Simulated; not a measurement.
# SiGe: a listed cell, distorted in several ways, part 2 of 2

How do energy, forces, pressure and gap of SiGe change under swapped elements, distortions that keep the symmetry, other functionals? Each case is one self-consistent run.

DFT PBEsol, scalar-relativistic, plane waves, PAW.

## Step 5: Functional and cell changed: LDA

Against the listed cell: strain xx, yy, zz, yz, xz, xy = -3.1, -3.1, -3.1, +0.0, +0.0, +0.0 %.

Contents of input.yaml:

```yaml
crystal:
  lattice:
    - [0.0, 2.6862396986, 2.6862396986]
    - [2.6862396986, 0.0, 2.6862396986]
    - [2.6862396986, 2.6862396986, 0.0]
  atoms:
    - { symbol: Si, position: [0.0, 0.0, 0.0] }
    - { symbol: Ge, position: [0.75, 0.75, 0.75] }
basis:
  ecutwfc: 420
kpoints:
  mp_grid: { grid: [12, 12, 12] }
hamiltonian:
  xc: lda
scf:
  occupations: { method: gaussian, width: 0.05 }
output:
  forces: true
  stress: true
  eigenvalues: true
```

On the command line:

```
> dft run input.yaml --threads 1 --pin off --max-ram 1331MiB --backend cpu --events-out ev --progress --plain --runs-dir out
```

The program printed:

```text
Warning: RAYON_NUM_THREADS=1 ignored (pool sized by the plan → 1); use --threads N
Engine: dft, x86_64-unknown-linux-gnu
Pseudopotentials: kind: paw
Pseudopotential: Si, paw, valence charge 4, recommended cutoff 420 eV (normal), Si.paw
Pseudopotential: Ge, paw, valence charge 14, recommended cutoff 420 eV (normal), Ge.paw
Functional definition: SPW92
  exchange = slater_x
  correlation = pw_c
Crystal: 2 atoms, lattice volume = 38.767 Å³
Basis set: ecut = 420 eV, 749 PW (Γ)
Bands: 13, of which v1, the nominal top of the filled ones, is band 9 counted from 1 (8 counted from 0)
Symmetry: 24 space group operations
Space group: F-43m (ITA 216), of the structure as read, at distance tolerance 3.4e-5 Å
k-points: 72 of 1728 (time reversal used)
Non-local potential: Si, projectors of the file, l = 0: 2, l = 1: 2, l = 2: 2
Non-local potential: Ge, projectors of the file, l = 0: 2, l = 1: 2, l = 2: 3, l = 3: 1
PAW form: soft (Blöchl's): semilocal exchange-correlation on the pseudo side does not see the compensation charge
PAW frozen core: Si, regenerated for the run's functional, and the local potential with it (the file was generated under x = pbe(κ = 0.804, μ = 0.2195149727645171), c = pbe(β = 0.06672455060314922))
PAW frozen core: Ge, regenerated for the run's functional, and the local potential with it (the file was generated under x = pbe(κ = 0.804, μ = 0.2195149727645171), c = pbe(β = 0.06672455060314922))
PAW one-centre angular grid: Si, 110 points (default); XC on 64 Gauss nodes
PAW one-centre angular grid: Ge, 590 points (default); XC on 64 Gauss nodes
Initial density: superposition of atomic densities (neutral atoms: chi_scale 0, normalization atom), corrected by the library's trained network
Initial wavefunctions: pseudopotential atomic-orbital guess
Functional: x = slater, c = lda
SCF iter   1: F=—  HF=-4824.291492 eV  |F-HF|=—  |Δ(HF+E_count)|=         —  Δρ=4.77e-3  dr2=4.91e-3  ethr=1.77e-3  ⟨swp⟩=5.7  Hψ=5812  notcnv=0
preconditioner: auto → none  [insulator: Δε(μ)=0.344 eV  Ē_g=20.635 eV  σ=0.050 eV  W_gap=1.00  n_scr=14 (ndim 8)  ℏωp=25.3 eV  f_vac=0.000  D(μ)=0.00/eV (n_scr^D=0)  ε∞_Penn≈2.5]
SCF iter   2: F=—  HF=-4824.289437 eV  |F-HF|=—  |Δ(HF+E_count)|=   2.06e-3  Δρ=2.36e-3  dr2=7.96e-4  ethr=2.73e-5  ⟨swp⟩=1.4  Hψ=1552  notcnv=0
SCF iter   3: F=—  HF=-4824.289292 eV  |F-HF|=—  |Δ(HF+E_count)|=   1.45e-4  Δρ=5.54e-4  dr2=1.21e-4  ethr=4.42e-6  ⟨swp⟩=2.3  Hψ=1376  notcnv=0
SCF iter   4: F=—  HF=-4824.289181 eV  |F-HF|=—  |Δ(HF+E_count)|=   1.11e-4  Δρ=1.48e-4  dr2=5.56e-6  ethr=6.72e-7  ⟨swp⟩=2.0  Hψ=1584  notcnv=0
SCF iter   5: F=—  HF=-4824.289180 eV  |F-HF|=—  |Δ(HF+E_count)|=   1.46e-6  Δρ=7.23e-5  dr2=8.06e-7  ethr=3.09e-8  ⟨swp⟩=3.0  Hψ=1576  notcnv=0
SCF iter   6: F=-4824.289179 eV  HF=-4824.289179 eV  |F-HF|=1.11e-7  |Δ(HF+E_count)|=   8.24e-7  Δρ=1.96e-5  dr2=5.78e-8  ethr=5.56e-10  ⟨swp⟩=3.0  Hψ=3476  notcnv=0
SCF 1 converged in 6 iterations: F = -4824.289179 eV  dr2 = 5.78e-8
SCF converged after 6 iterations
Free energy (F): -4824.289179 eV
Harris-Foulkes:  -4824.289179 eV  (|F-HF|=1.11e-7)
Internal energy: -4824.289179 eV  (E = F + TS)
E sigma→0 (E₀):  -4824.289179 eV
Fermi energy:    8.573318 eV
--- Per-component energies (eV) ---
  E_band       = -139.275640
  E_kinetic    = 155.465824
  E_local      = -2588.969125  (includes V_loc(G=0)·N_el)
  E_nonlocal   = 450.210010
  E_hartree    = 1139.899548
  E_xc         = -131.582224
  E_vxc        = -114.282634  (∫ρ·V_xc dr)
  E_paw        = -2428.345697  (= ΣΔE_a)
  E_vpaw       = -321.513059  (= ΣTr[D̂ρ^β])
  E_aug_tail   = 0.000411  (compensation charges beyond the density's cutoff)
  E_ewald      = -1422.960584
  E_core_change = 1.992657  (= ΣΔE_core)
  E_smearing   = -0.000000  (= −TS)
  E_closure    = 0.000000  (closes the sum)
  Σ components = -4824.289179   (vs F -4824.289179, Δ=0.00e0)
--- Forces (eV/Å), atoms counted from 1 ---
  atom   1  Si    -0.00000000    -0.00000000     0.00000000
  atom   2  Ge     0.00000000    -0.00000000     0.00000000
  max |Σ_I F_I| component: 1.67e-16 eV/Å
--- Stress (GPa, compression-positive) ---
        6.827820       0.000000      -0.000000
        0.000000       6.827820       0.000000
       -0.000000       0.000000       6.827820
  P = ⅓ Tr σ = 6.8278 GPa (68.278 kbar)
--- Band table (eV; the first three rows and the last of 72) ---
  k-point 0: bands = ["-16.1241", "-16.1241", "-16.1241", "-16.0857", "-16.0857", "-4.7225", "8.4155", "8.4155", "8.4155", "10.8643", "10.9679", "10.9679", "10.9679"]
  k-point 1: bands = ["-16.1241", "-16.1235", "-16.1235", "-16.0857", "-16.0857", "-4.6275", "7.3396", "8.2396", "8.2396", "10.7657", "11.2087", "11.2087", "11.9414"]
  k-point 2: bands = ["-16.1241", "-16.1220", "-16.1220", "-16.0855", "-16.0855", "-4.3455", "5.6145", "7.8723", "7.8723", "10.4092", "11.6971", "11.6971", "13.5623"]
  k-point 71: bands = ["-16.1255", "-16.1160", "-16.1071", "-16.0892", "-16.0820", "-0.6644", "0.3514", "4.0191", "4.1205", "12.7663", "12.9906", "13.1157", "13.6469"]
```

Run time: 6.8 s. Hardware: 1 thread of an x86-64 CPU, shared host; peak memory 0.35 GiB.

## Step 6: A distortion that keeps the symmetry

The change: strain xx, yy, zz, yz, xz, xy = +1.0, +1.0, +1.0, +0.0, +0.0, +0.0 %.

Contents of input.yaml:

```yaml
crystal:
  lattice:
    - [0.0, 2.7984007722, 2.7984007722]
    - [2.7984007722, 0.0, 2.7984007722]
    - [2.7984007722, 2.7984007722, 0.0]
  atoms:
    - { symbol: Si, position: [0.0, 0.0, 0.0] }
    - { symbol: Ge, position: [0.75, 0.75, 0.75] }
basis:
  ecutwfc: 420
kpoints:
  mp_grid: { grid: [12, 12, 12] }
hamiltonian:
  xc: pbesol
scf:
  occupations: { method: gaussian, width: 0.05 }
output:
  forces: true
  stress: true
  eigenvalues: true
  populations: true
```

On the command line:

```
> dft run input.yaml --threads 1 --pin off --max-ram 1331MiB --backend cpu --events-out ev --progress --plain --runs-dir out
```

The program printed:

```text
Warning: RAYON_NUM_THREADS=1 ignored (pool sized by the plan → 1); use --threads N
[... 7 set-up lines as earlier in the session ...]
Crystal: 2 atoms, lattice volume = 43.829 Å³
Basis set: ecut = 420 eV, 869 PW (Γ), exchange–correlation on 54×54×54 points (8 copies of the dense FFT grid, shifted against one another)
Bands: 13, of which v1, the nominal top of the filled ones, is band 9 counted from 1 (8 counted from 0)
[... 1 set-up line as earlier in the session ...]
Space group: F-43m (ITA 216), of the structure as read, at distance tolerance 3.5e-5 Å
k-points: 72 of 1728 (time reversal used)
[... 10 set-up lines as earlier in the session ...]
SCF iter   1: F=—  HF=-4874.948317 eV  |F-HF|=—  |Δ(HF+E_count)|=         —  Δρ=3.07e-3  dr2=5.25e-3  ethr=1.77e-3  ⟨swp⟩=5.7  Hψ=5767  notcnv=0
preconditioner: auto → none  [insulator: Δε(μ)=0.489 eV  Ē_g=9.484 eV  σ=0.050 eV  W_gap=1.00  n_scr=14 (ndim 8)  ℏωp=15.9 eV  f_vac=0.007  D(μ)=0.00/eV (n_scr^D=0)  ε∞_Penn≈3.8]
SCF iter   2: F=—  HF=-4874.946781 eV  |F-HF|=—  |Δ(HF+E_count)|=   1.54e-3  Δρ=1.31e-3  dr2=6.88e-4  ethr=2.92e-5  ⟨swp⟩=1.4  Hψ=1568  notcnv=0
SCF iter   3: F=—  HF=-4874.946782 eV  |F-HF|=—  |Δ(HF+E_count)|=   1.26e-6  Δρ=3.25e-4  dr2=4.76e-5  ethr=3.82e-6  ⟨swp⟩=2.0  Hψ=1584  notcnv=0
SCF iter   4: F=—  HF=-4874.946746 eV  |F-HF|=—  |Δ(HF+E_count)|=   3.61e-5  Δρ=1.28e-4  dr2=5.11e-6  ethr=2.65e-7  ⟨swp⟩=2.0  Hψ=1584  notcnv=0
SCF iter   5: F=—  HF=-4874.946748 eV  |F-HF|=—  |Δ(HF+E_count)|=   2.62e-6  Δρ=4.35e-5  dr2=3.59e-7  ethr=2.84e-8  ⟨swp⟩=2.0  Hψ=1522  notcnv=0
SCF iter   6: F=-4874.946748 eV  HF=-4874.946748 eV  |F-HF|=3.06e-8  |Δ(HF+E_count)|=   3.27e-7  Δρ=1.22e-5  dr2=2.95e-8  ethr=5.56e-10  ⟨swp⟩=4.8  Hψ=4078  notcnv=0
SCF 1 converged in 6 iterations: F = -4874.946748 eV  dr2 = 2.95e-8
SCF converged after 6 iterations
Free energy (F): -4874.946748 eV
Harris-Foulkes:  -4874.946748 eV  (|F-HF|=3.06e-8)
Internal energy: -4874.946748 eV  (E = F + TS)
E sigma→0 (E₀):  -4874.946748 eV
Fermi energy:    7.310812 eV
--- Per-component energies (eV) ---
  E_band       = -158.475544
  E_kinetic    = 150.902787
  E_local      = -2671.029309  (includes V_loc(G=0)·N_el)
  E_nonlocal   = 446.287866
  E_hartree    = 1171.459571
  E_xc         = -129.226111
  E_vxc        = -111.035057  (∫ρ·V_xc dr)
  E_paw        = -2478.363654  (= ΣΔE_a)
  E_vpaw       = -316.529895  (= ΣTr[D̂ρ^β])
  E_aug_tail   = 0.000333  (compensation charges beyond the density's cutoff)
  E_ewald      = -1365.927728
  E_core_change = 0.949497  (= ΣΔE_core)
  E_smearing   = -0.000000  (= −TS)
  E_closure    = -0.000000  (closes the sum)
  Σ components = -4874.946748   (vs F -4874.946748, Δ=0.00e0)
--- Forces (eV/Å), atoms counted from 1 ---
  atom   1  Si    -0.00000000     0.00000000     0.00000000
  atom   2  Ge     0.00000000     0.00000000     0.00000000
  max |Σ_I F_I| component: 9.25e-17 eV/Å
--- Stress (GPa, compression-positive) ---
       -2.299196       0.000000      -0.000000
        0.000000      -2.299196       0.000000
        0.000000       0.000000      -2.299196
  P = ⅓ Tr σ = -2.2992 GPa (-22.992 kbar)
--- Band table (eV; the first three rows and the last of 72) ---
  k-point 0: bands = ["-17.2730", "-17.2730", "-17.2730", "-17.2471", "-17.2471", "-5.1613", "7.0579", "7.0579", "7.0579", "8.3727", "9.5526", "9.5526", "9.5526"]
  k-point 1: bands = ["-17.2730", "-17.2727", "-17.2727", "-17.2471", "-17.2471", "-5.0759", "5.9378", "6.9054", "6.9054", "8.8014", "9.7640", "9.7640", "10.0675"]
  k-point 2: bands = ["-17.2730", "-17.2717", "-17.2717", "-17.2470", "-17.2470", "-4.8229", "4.3382", "6.5800", "6.5800", "8.6037", "10.2064", "10.2064", "11.4777"]
  k-point 71: bands = ["-17.2740", "-17.2679", "-17.2624", "-17.2491", "-17.2448", "-1.5556", "-0.6349", "3.2212", "3.2907", "11.3230", "11.3917", "11.5376", "11.8449"]
--- Löwdin populations: 2 sites ---
  site symbol       q [e]
     0     Si      3.8829
     1     Ge     14.0639
  spilling = 0.002954 (of n_electrons = 18.000000)
```

It took 11 s on 1 thread of an x86-64 CPU, shared host; peak memory 0.35 GiB.

By site:

```tsv
atom	Löwdin electrons
Si1	3.88
Ge2	14.06
```

## Step 7: All points side by side

The summary covers parts 1 to 2.

| step | case | energy (meV/atom) | pressure (GPa) | largest force (eV/Å) | gap on the mesh (eV) |
| --- | --- | --- | --- | --- | --- |
| 3 | one element swapped: Si → Sn | n/a | 5.6 | 0.00 | 0.00 |
| 4 | a change within the space group | +0.0 | -6.8 | 0.00 | 0.46 |
| 5 | functional and cell changed: LDA | n/a | 6.8 | 0.00 | 0.32 |
| 6 | a distortion that keeps the symmetry | -51.9 | -2.3 | 0.00 | 0.51 |

Energies are counted from step 4, with the smearing taken to zero. Other atoms or functionals have another zero of energy (n/a). A gap of 0.00 means none on the mesh at this level.

What this shows: Among the distorted cells of the listed formula and level the gap runs from 0.46 eV to 0.51 eV.

These are semilocal Kohn-Sham gaps, which aren't the measured quantity. Such gaps usually fall short of the measured ones.
